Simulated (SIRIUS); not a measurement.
Ti3AlC:

```
CELL_PARAMETERS angstrom
4.16994 0.00000 0.00000
0.00000 4.16994 0.00000
0.00000 0.00000 4.16994
ATOMIC_POSITIONS crystal
Ti 0.00000 0.50000 0.50000
Ti 0.50000 0.00000 0.50000
Ti 0.50000 0.50000 0.00000
Al 0.00000 0.00000 0.00000
C 0.50000 0.50000 0.50000
```

The cell comes from a database or a generator and needn't be the stable form of this composition.

Base run:

* Program: SIRIUS 7.10.0
* Functional: PBE
* Potentials or basis: SG15 1.2 PBE (norm-conserving)
* Cutoff: 1152 eV
* Density cutoff: 4606 eV
* k mesh: 5 × 5 × 5
* Occupations: fermi-dirac, width 0.05 eV
* Spin: no spin polarisation

Its results: band gap on the k mesh none (metal or under the smearing width); pressure 1.1 GPa.

The run is repeated on the same cell with these changes: potentials or basis from SG15 1.2 PBE (norm-conserving) to JTH 2.0 PBE (PAW); cutoff from 1152 eV to 557 eV; density cutoff from 4606 eV to 5442 eV; valence electrons from 51 to 43. What comes out?

Band gap on the k mesh none (metal or under the smearing width); pressure 1.5 GPa.

Timing: of two timed runs behind this (PBE single point; inputs of 5 atoms), the shorter took 62 s of wall time and the longer 1.7 min, on one thread of Arm Neoverse V1. The hosts were shared with other jobs.
